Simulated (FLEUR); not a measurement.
# Ti3In (Pm-3m) in FLEUR: further runs

One crystal, Ti3In, is run at these levels: r2SCAN; tasks: band structure, equation of state.

Program: FLEUR MaX-R8.1 (later development tree). These are calculated values, not measurements. Logs are shortened: lines on timing, memory, paths and dates and some standing lists are left out, and cuts for length are marked.

### 1 The crystal as given

Symmetry: Pm-3m, No. 221, cubic system. Conventional cell: a = 4.156 Å, b = 4.156 Å, c = 4.156 Å, α = 90.00°, β = 90.00°, γ = 90.00°. In (site symmetry m-3m) is surrounded by 12 Ti at 2.94 Å. Ti (site symmetry 4/mmm) has 4 In at 2.94 Å and 8 Ti at 2.94 Å as nearest neighbours.

The cell comes from a database or a generator and needn't be the stable form of this composition.

### 2 Band structure, r2SCAN

inp.xml

```xml
<?xml version="1.0" encoding="UTF-8" standalone="no"?>
<fleurInput fleurInputVersion="0.39">
   <comment>
      Ti3In                                                                                               
   </comment>
   <calculationSetup>
      <cutoffs Kmax="4.1" Gmax="12.7" GmaxXC="12.7" numbands="0"/>
      <scfLoop itmax="80" minDistance="0.0001" maxIterBroyd="30" imix="Anderson" alpha="0.05" precondParam="0.0" spinf="2.0" sdNocoIR="T"/>
      <coreElectrons ctail="F" frcor="F" kcrel="0" coretail_lmax="0"/>
      <xcFunctional name="LibXC" relativisticCorrections="F">
         <LibXCName exchange="mgga_x_r2scan" correlation="mgga_c_r2scan"/>
         <AuxGGA exchange="117" correlation="130"/>
      </xcFunctional>
      <magnetism jspins="1"/>
      <soc l_soc="F" theta="0.0" phi="0.0" spav="F"/>
      <expertModes spex="0" secvar="F"/>
      <geometryOptimization l_f="F" forcealpha="1.0" forcemix="BFGS" epsdisp="0.00001" epsforce="0.00001"/>
      <ldaU l_linMix="F" mixParam="0.05" spinf="1.0"/>
   </calculationSetup>
   <cell>
      <bzIntegration valenceElectrons="57.0" mode="hist" fermiSmearingEnergy="0.00183747">
         <kPointListSelection listName="default-1"/>
         <!-- k-points included here -->
         <xi:include xmlns:xi="http://www.w3.org/2001/XInclude" href="kpts.xml"> </xi:include>
      </bzIntegration>
      <!-- symmetry operations included here -->
      <xi:include xmlns:xi="http://www.w3.org/2001/XInclude" href="sym.xml"> </xi:include>
[... 38 lines left out ...]
         <lo type="SCLO" l="2" n="3" eDeriv="2"/>
         <lo type="SCLO" l="3" n="4" eDeriv="2"/>
      </species>
   </atomSpecies>
   <atomGroups>
      <atomGroup species="Indium (In)">
         <relPos label="                   1">.0000000000 .0000000000 .0000000000</relPos>
         <force calculate="T" relaxXYZ="TTT"/>
      </atomGroup>
      <atomGroup species="Titanium (Ti)">
         <relPos label="                   2">1.000/2.000 1.000/2.000 .0000000000</relPos>
         <relPos label="                   3">1.000/2.000 .0000000000 1.000/2.000</relPos>
         <relPos label="                   4">.0000000000 1.000/2.000 1.000/2.000</relPos>
         <force calculate="T" relaxXYZ="TTT"/>
      </atomGroup>
   </atomGroups>
   <output dos="F" band="F" slice="F">
      <checks vchk="F" cdinf="F"/>
      <bandDOS minEnergy="-.5*Htr" maxEnergy="0.5*Htr" sigma="0.015" storeEVData="T"/>
      <vacuumDOS vacdos="F" integ="F" star="F" nstars="0" locx1="0.0" locy1="0.0" locx2="0.0" locy2="0.0" nstm="0" tworkf="0.0"/>
      <unfoldingBand unfoldBand="F" supercellX="1" supercellY="1" supercellZ="1"/>
      <plotting iplot="0" polar="F">
         <plot TwoD="T" vec1="  1.0  0.0  0.0" vec2="  0.0  1.0  0.0" vec3="  0.0  0.0  1.0" zero="  0.0  0.0  0.0" file="plot"/>
      </plotting>
      <chargeDensitySlicing numkpt="0" minEigenval="0.0" maxEigenval="0.0" nnne="0" pallst="F"/>
      <specialOutput eonly="F"/>
      <moessbauerParams electricFieldGradient="T" isomerShift="T" coreHyperfine="T" valenceHyperfine="T"/>
      <magneticCircularDichroism mcd="F" energyLo="-10.0" energyUp="0.0"/>
   </output>
  <!-- We include the file relax.xml here to enable relaxations (see documentation) -->
  <xi:include xmlns:xi="http://www.w3.org/2001/XInclude" href="relax.xml"> <xi:fallback/> </xi:include>
</fleurInput>
```

crystal.txt

```
Ti3In
&input cartesian=F /
4.1562282633  0.0000000000  0.0000000000
0.0000000000  4.1562282633  0.0000000000
0.0000000000  0.0000000000  4.1562282633
1.8897261246
1.0 1.0 1.0

4
49 0.0000000000  0.0000000000  0.0000000000
22 0.5000000000  0.5000000000  0.0000000000
22 0.5000000000  0.0000000000  0.5000000000
22 0.0000000000  0.5000000000  0.5000000000

&kpt div1=7 div2=7 div3=7 gamma=T /
```

inp.xml (bands)

```
<?xml version="1.0" encoding="UTF-8" standalone="no"?>
<fleurInput fleurInputVersion="0.39">
   <comment>
      Ti3In                                                                                               
   </comment>
   <calculationSetup>
      <cutoffs Kmax="4.1" Gmax="12.7" GmaxXC="12.7" numbands="0"/>
      <scfLoop itmax="80" minDistance="0.0001" maxIterBroyd="30" imix="Anderson" alpha="0.05" precondParam="0.0" spinf="2.0" sdNocoIR="T"/>
      <coreElectrons ctail="F" frcor="F" kcrel="0" coretail_lmax="0"/>
      <xcFunctional name="LibXC" relativisticCorrections="F">
         <LibXCName exchange="mgga_x_r2scan" correlation="mgga_c_r2scan"/>
         <AuxGGA exchange="117" correlation="130"/>
      </xcFunctional>
      <magnetism jspins="1"/>
      <soc l_soc="F" theta="0.0" phi="0.0" spav="F"/>
      <expertModes spex="0" secvar="F"/>
      <geometryOptimization l_f="F" forcealpha="1.0" forcemix="BFGS" epsdisp="0.00001" epsforce="0.00001"/>
      <ldaU l_linMix="F" mixParam="0.05" spinf="1.0"/>
   </calculationSetup>
   <cell>
      <bzIntegration valenceElectrons="57.0" mode="hist" fermiSmearingEnergy="0.00183747">
         <kPointListSelection listName="path-1"/>
         <!-- k-points included here -->
         <xi:include xmlns:xi="http://www.w3.org/2001/XInclude" href="kpts.xml"> </xi:include>
      </bzIntegration>
      <!-- symmetry operations included here -->
      <xi:include xmlns:xi="http://www.w3.org/2001/XInclude" href="sym.xml"> </xi:include>
[... 38 lines left out ...]
         <lo type="SCLO" l="2" n="3" eDeriv="2"/>
         <lo type="SCLO" l="3" n="4" eDeriv="2"/>
      </species>
   </atomSpecies>
   <atomGroups>
      <atomGroup species="Indium (In)">
         <relPos label="                   1">.0000000000 .0000000000 .0000000000</relPos>
         <force calculate="T" relaxXYZ="TTT"/>
      </atomGroup>
      <atomGroup species="Titanium (Ti)">
         <relPos label="                   2">1.000/2.000 1.000/2.000 .0000000000</relPos>
         <relPos label="                   3">1.000/2.000 .0000000000 1.000/2.000</relPos>
         <relPos label="                   4">.0000000000 1.000/2.000 1.000/2.000</relPos>
         <force calculate="T" relaxXYZ="TTT"/>
      </atomGroup>
   </atomGroups>
   <output dos="F" band="T" slice="F">
      <checks vchk="F" cdinf="F"/>
      <bandDOS minEnergy="-.5*Htr" maxEnergy="0.5*Htr" sigma="0.015" storeEVData="T"/>
      <vacuumDOS vacdos="F" integ="F" star="F" nstars="0" locx1="0.0" locy1="0.0" locx2="0.0" locy2="0.0" nstm="0" tworkf="0.0"/>
      <unfoldingBand unfoldBand="F" supercellX="1" supercellY="1" supercellZ="1"/>
      <plotting iplot="0" polar="F">
         <plot TwoD="T" vec1="  1.0  0.0  0.0" vec2="  0.0  1.0  0.0" vec3="  0.0  0.0  1.0" zero="  0.0  0.0  0.0" file="plot"/>
      </plotting>
      <chargeDensitySlicing numkpt="0" minEigenval="0.0" maxEigenval="0.0" nnne="0" pallst="F"/>
      <specialOutput eonly="F"/>
      <moessbauerParams electricFieldGradient="T" isomerShift="T" coreHyperfine="T" valenceHyperfine="T"/>
      <magneticCircularDichroism mcd="F" energyLo="-10.0" energyUp="0.0"/>
   </output>
  <!-- We include the file relax.xml here to enable relaxations (see documentation) -->
  <xi:include xmlns:xi="http://www.w3.org/2001/XInclude" href="relax.xml"> <xi:fallback/> </xi:include>
</fleurInput>
```

Potentials or basis: all-electron, FLAPW.

Run with:

```
$ inpgen -f crystal.txt -profile fastHighL
$ # inp.xml edited to the form shown
$ fleur_MPI
$ fleur_MPI   # second run, on inp.xml (bands)
```

What it wrote:

```text
Welcome to FLEUR        (www.flapw.de)
      MaX-Release 8.1          (www.max-centre.eu)
 func_ids         498         497         498         497
 MetaGGA potential functional detected - V_tau will be computed
 Auxiliary Potential for radial basis: exchange=         117  correlation=         130
The functional 'Re-regularized SCAN exchange by Furness et al' is an exchange functional, it belongs to the 'MGGA' family and is defined in the reference(s):
[1] J. W. Furness, A. D. Kaplan, J. Ning, J. P. Perdew, and J. Sun.,  J. Phys. Chem. Lett. 11, 8208-8215 (2020)
[2] J. W. Furness, A. D. Kaplan, J. Ning, J. P. Perdew, and J. Sun.,  J. Phys. Chem. Lett. 11, 9248-9248 (2020)
The functional 'Re-regularized SCAN correlation by Furness et al' is a correlation functional, it belongs to the 'MGGA' family and is defined in the reference(s):
[1] J. W. Furness, A. D. Kaplan, J. Ning, J. P. Perdew, and J. Sun.,  J. Phys. Chem. Lett. 11, 8208-8215 (2020)
[2] J. W. Furness, A. D. Kaplan, J. Ning, J. P. Perdew, and J. Sun.,  J. Phys. Chem. Lett. 11, 9248-9248 (2020)
 Using same functional for VXC and EXC

 ========== k-point set info ==========
 Selected k-point list: default-1
 k-point list type: mesh
 7 x 7 x 7
 Number of k points: 20

 ------------Calculation Setup---------------------------
 Number of MPI-tasks      :            1
 Number of PE/node        :            1
 Number of OMP-threads    :            1
 Most efficient MPI parallelization for:
           1           2           4           5          10          20
 Additional eigenvalue parallelization possible
 Number of basis functions:          727
 Approximate size of matrices (H+S) per k-point:         0.008 GB
 --------------------------------------------------------
The functional 'Hammer, Hansen, and Norskov' is an exchange functional, it belongs to the 'GGA' family and is defined in the reference(s):
[1] B. Hammer, L. B. Hansen, and J. K. Nørskov.,  Phys. Rev. B 59, 7413 (1999)
The functional 'Perdew, Burke & Ernzerhof' is a correlation functional, it belongs to the 'GGA' family and is defined in the reference(s):
[1] J. P. Perdew, K. Burke, and M. Ernzerhof.,  Phys. Rev. Lett. 77, 3865 (1996)
[2] J. P. Perdew, K. Burke, and M. Ernzerhof.,  Phys. Rev. Lett. 78, 1396 (1997)
 Using same functional for VXC and EXC
 Using auxiliary GGA potential for the first iteration of MetaGGA calculation.
 Reset of history
 Reset of history
 Iteration:     1   Distance:      21.05836853 me/bohr^3
The functional 'Hammer, Hansen, and Norskov' is an exchange functional, it belongs to the 'GGA' family and is defined in the reference(s):
[1] B. Hammer, L. B. Hansen, and J. K. Nørskov.,  Phys. Rev. B 59, 7413 (1999)
The functional 'Perdew, Burke & Ernzerhof' is a correlation functional, it belongs to the 'GGA' family and is defined in the reference(s):
[1] J. P. Perdew, K. Burke, and M. Ernzerhof.,  Phys. Rev. Lett. 77, 3865 (1996)
[2] J. P. Perdew, K. Burke, and M. Ernzerhof.,  Phys. Rev. Lett. 78, 1396 (1997)
 Using same functional for VXC and EXC
 Iteration:     2   Distance:      20.14092385 me/bohr^3
The functional 'Hammer, Hansen, and Norskov' is an exchange functional, it belongs to the 'GGA' family and is defined in the reference(s):
[1] B. Hammer, L. B. Hansen, and J. K. Nørskov.,  Phys. Rev. B 59, 7413 (1999)
The functional 'Perdew, Burke & Ernzerhof' is a correlation functional, it belongs to the 'GGA' family and is defined in the reference(s):
[1] J. P. Perdew, K. Burke, and M. Ernzerhof.,  Phys. Rev. Lett. 77, 3865 (1996)
[2] J. P. Perdew, K. Burke, and M. Ernzerhof.,  Phys. Rev. Lett. 78, 1396 (1997)
 Using same functional for VXC and EXC
 Iteration:     3   Distance:      19.06263311 me/bohr^3
The functional 'Hammer, Hansen, and Norskov' is an exchange functional, it belongs to the 'GGA' family and is defined in the reference(s):
[1] B. Hammer, L. B. Hansen, and J. K. Nørskov.,  Phys. Rev. B 59, 7413 (1999)
The functional 'Perdew, Burke & Ernzerhof' is a correlation functional, it belongs to the 'GGA' family and is defined in the reference(s):
[1] J. P. Perdew, K. Burke, and M. Ernzerhof.,  Phys. Rev. Lett. 77, 3865 (1996)
[2] J. P. Perdew, K. Burke, and M. Ernzerhof.,  Phys. Rev. Lett. 78, 1396 (1997)
 Using same functional for VXC and EXC
 Iteration:     4   Distance:       6.05843630 me/bohr^3
The functional 'Hammer, Hansen, and Norskov' is an exchange functional, it belongs to the 'GGA' family and is defined in the reference(s):
[1] B. Hammer, L. B. Hansen, and J. K. Nørskov.,  Phys. Rev. B 59, 7413 (1999)
The functional 'Perdew, Burke & Ernzerhof' is a correlation functional, it belongs to the 'GGA' family and is defined in the reference(s):
[1] J. P. Perdew, K. Burke, and M. Ernzerhof.,  Phys. Rev. Lett. 77, 3865 (1996)
[2] J. P. Perdew, K. Burke, and M. Ernzerhof.,  Phys. Rev. Lett. 78, 1396 (1997)
 Using same functional for VXC and EXC
 Iteration:     5   Distance:       3.53542133 me/bohr^3
The functional 'Hammer, Hansen, and Norskov' is an exchange functional, it belongs to the 'GGA' family and is defined in the reference(s):
[1] B. Hammer, L. B. Hansen, and J. K. Nørskov.,  Phys. Rev. B 59, 7413 (1999)
The functional 'Perdew, Burke & Ernzerhof' is a correlation functional, it belongs to the 'GGA' family and is defined in the reference(s):
[1] J. P. Perdew, K. Burke, and M. Ernzerhof.,  Phys. Rev. Lett. 77, 3865 (1996)
[2] J. P. Perdew, K. Burke, and M. Ernzerhof.,  Phys. Rev. Lett. 78, 1396 (1997)
 Using same functional for VXC and EXC
 Iteration:     6   Distance:       0.62392148 me/bohr^3
The functional 'Hammer, Hansen, and Norskov' is an exchange functional, it belongs to the 'GGA' family and is defined in the reference(s):
[1] B. Hammer, L. B. Hansen, and J. K. Nørskov.,  Phys. Rev. B 59, 7413 (1999)
The functional 'Perdew, Burke & Ernzerhof' is a correlation functional, it belongs to the 'GGA' family and is defined in the reference(s):
[1] J. P. Perdew, K. Burke, and M. Ernzerhof.,  Phys. Rev. Lett. 77, 3865 (1996)
[2] J. P. Perdew, K. Burke, and M. Ernzerhof.,  Phys. Rev. Lett. 78, 1396 (1997)
 Using same functional for VXC and EXC
[... 33 lines left out ...]
[2] J. P. Perdew, K. Burke, and M. Ernzerhof.,  Phys. Rev. Lett. 78, 1396 (1997)
 Using same functional for VXC and EXC
 Iteration:    12   Distance:       0.00446572 me/bohr^3
The functional 'Hammer, Hansen, and Norskov' is an exchange functional, it belongs to the 'GGA' family and is defined in the reference(s):
[1] B. Hammer, L. B. Hansen, and J. K. Nørskov.,  Phys. Rev. B 59, 7413 (1999)
The functional 'Perdew, Burke & Ernzerhof' is a correlation functional, it belongs to the 'GGA' family and is defined in the reference(s):
[1] J. P. Perdew, K. Burke, and M. Ernzerhof.,  Phys. Rev. Lett. 77, 3865 (1996)
[2] J. P. Perdew, K. Burke, and M. Ernzerhof.,  Phys. Rev. Lett. 78, 1396 (1997)
 Using same functional for VXC and EXC
 Iteration:    13   Distance:       0.00483970 me/bohr^3
The functional 'Hammer, Hansen, and Norskov' is an exchange functional, it belongs to the 'GGA' family and is defined in the reference(s):
[1] B. Hammer, L. B. Hansen, and J. K. Nørskov.,  Phys. Rev. B 59, 7413 (1999)
The functional 'Perdew, Burke & Ernzerhof' is a correlation functional, it belongs to the 'GGA' family and is defined in the reference(s):
[1] J. P. Perdew, K. Burke, and M. Ernzerhof.,  Phys. Rev. Lett. 77, 3865 (1996)
[2] J. P. Perdew, K. Burke, and M. Ernzerhof.,  Phys. Rev. Lett. 78, 1396 (1997)
 Using same functional for VXC and EXC
 Iteration:    14   Distance:       0.00029751 me/bohr^3
The functional 'Hammer, Hansen, and Norskov' is an exchange functional, it belongs to the 'GGA' family and is defined in the reference(s):
[1] B. Hammer, L. B. Hansen, and J. K. Nørskov.,  Phys. Rev. B 59, 7413 (1999)
The functional 'Perdew, Burke & Ernzerhof' is a correlation functional, it belongs to the 'GGA' family and is defined in the reference(s):
[1] J. P. Perdew, K. Burke, and M. Ernzerhof.,  Phys. Rev. Lett. 77, 3865 (1996)
[2] J. P. Perdew, K. Burke, and M. Ernzerhof.,  Phys. Rev. Lett. 78, 1396 (1997)
 Using same functional for VXC and EXC
 Iteration:    15   Distance:       0.00027368 me/bohr^3
The functional 'Hammer, Hansen, and Norskov' is an exchange functional, it belongs to the 'GGA' family and is defined in the reference(s):
[1] B. Hammer, L. B. Hansen, and J. K. Nørskov.,  Phys. Rev. B 59, 7413 (1999)
The functional 'Perdew, Burke & Ernzerhof' is a correlation functional, it belongs to the 'GGA' family and is defined in the reference(s):
[1] J. P. Perdew, K. Burke, and M. Ernzerhof.,  Phys. Rev. Lett. 77, 3865 (1996)
[2] J. P. Perdew, K. Burke, and M. Ernzerhof.,  Phys. Rev. Lett. 78, 1396 (1997)
 Using same functional for VXC and EXC
 Iteration:    16   Distance:       0.00004020 me/bohr^3

 ********************************************************************
 Run finished successfully
 Stop message:
   all done
 ********************************************************************
```

Run time: 4.1 min. Hardware: 1 thread of Intel Xeon at 2.50GHz (Skylake/Cascade Lake), shared host; peak memory 0.1 GiB.

What came out:

```yaml
Free_energy: -229807.4123 eV
Band_gap_along_the_path: none (metal or under the smearing width)
Valence_electrons_inside_the_program's_atomic_spheres: In 19.84; Ti 10.51 (radii In 2.65, Ti 2.5 bohr)
```

Levels at the corners of the path, in eV from the Fermi level:
| point | band 25 | band 26 | band 27 | band 28 | band 29 | band 30 | band 31 | band 32 |
| --- | --- | --- | --- | --- | --- | --- | --- | --- |
| Γ | -1.34 | -0.96 | -0.96 | -0.96 | 0.68 | 0.68 | 0.68 | 1.88 |
| X | -1.43 | -1.43 | -0.63 | -0.10 | 0.49 | 0.49 | 0.97 | 1.29 |
| M | -1.64 | -1.60 | -0.44 | -0.16 | -0.16 | 0.71 | 0.71 | 1.65 |
| Γ | -1.34 | -0.96 | -0.96 | -0.96 | 0.68 | 0.68 | 0.68 | 1.88 |
| R | -1.81 | -1.72 | -1.72 | -1.72 | 0.44 | 0.73 | 0.73 | 0.73 |
| X | -1.43 | -1.43 | -0.63 | -0.10 | 0.49 | 0.49 | 0.97 | 1.29 |
| M | -1.64 | -1.60 | -0.44 | -0.16 | -0.16 | 0.71 | 0.71 | 1.65 |
| R | -1.81 | -1.72 | -1.72 | -1.72 | 0.44 | 0.73 | 0.73 | 0.73 |

Core levels (eV from the Fermi level):
| atom | levels |
| --- | --- |
| 1 In | 1s1/2 -27733.8, 2s1/2 -4147.3, 2p1/2 -3866.7, 2p3/2 -3655.8, 3s1/2 -783.1, 3p1/2 -670.0, 3p3/2 -631.9, 3d3/2 -432.0, 3d5/2 -424.2 |
| 2 Ti | 1s1/2 -4863.4, 2s1/2 -531.6, 2p1/2 -442.6, 2p3/2 -436.8 |
| 3 Ti | 1s1/2 -4863.4, 2s1/2 -531.6, 2p1/2 -442.6, 2p3/2 -436.8 |
| 4 Ti | 1s1/2 -4863.4, 2s1/2 -531.6, 2p1/2 -442.6, 2p3/2 -436.8 |

Caveat: the meta-GGA is that of a development version, with a GGA for the radial functions and cores and without core tails; spin-orbit coupling is left out, which moves the levels of the heavy elements.

(Continued in part 2 of 2.)
